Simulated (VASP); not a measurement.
Crystal: TiS.

```
Ti S
1.0
     3.26769    0.00000    0.00000
    -1.63384    2.82990    0.00000
     0.00000    0.00000    3.21962
Ti S
1 1
Cartesian
  1.6338 0.9433 0.0000
  0.0000 0.0000 1.6098
```

The cell comes from a database or a generator and needn't be the stable form of this composition.

```yaml
Program: VASP 6.6.1
Task: relaxation of cell and atoms
Functional: PBE
Dispersion: D3(BJ)
Potentials_or_basis: VASP PAW PBE potentials, release 64 (Ti_sv, S)
Cutoff: 600 eV
k_mesh: 15 × 15 × 14
Occupations: gaussian, width 0.1 eV
Spin: no spin polarisation
```

At the start: pressure -5.9 GPa; volume 14.89 Å³/atom.

Where does the relaxation end?

Over 5 steps the energy falls by 12.2 meV/atom and the volume is 14.26 Å³/atom (-4.2 %); space group P-6m2 (No. 187, to 0.05 Å).

The path:
```csv
step,energy change (eV),largest force (eV/Å),pressure (GPa),volume (Å³)
1,0.0000,0.0000,-5.86,29.77
2,-0.0028,0.0000,6.51,27.49
3,-0.0237,0.0000,0.02,28.55
4,-0.0244,0.0000,0.02,28.52
5,-0.0244,0.0000,0.02,28.51
```

Final structure:
```xyz
2
Lattice="3.2123 0.0000 0.0000 -1.6062 2.7820 0.0000 0.0000 0.0000 3.1907" Properties=species:S:1:pos:R:3 pbc="T T T"
Ti    1.6062    0.9273    0.0000
S     0.0000    0.0000    1.5953
```

Caveat: pairwise dispersion overbinds metals, which lowers pressure and volume.

Time and hardware: the PBE+D3(BJ) cell relaxation behind this (2 atoms in its input) took 8.4 min of wall time on one MPI rank of Intel Xeon 6975P-C (Granite Rapids). Launch command: `mpirun -np 1 vasp_std > vasp.out`. The host was shared with other jobs.
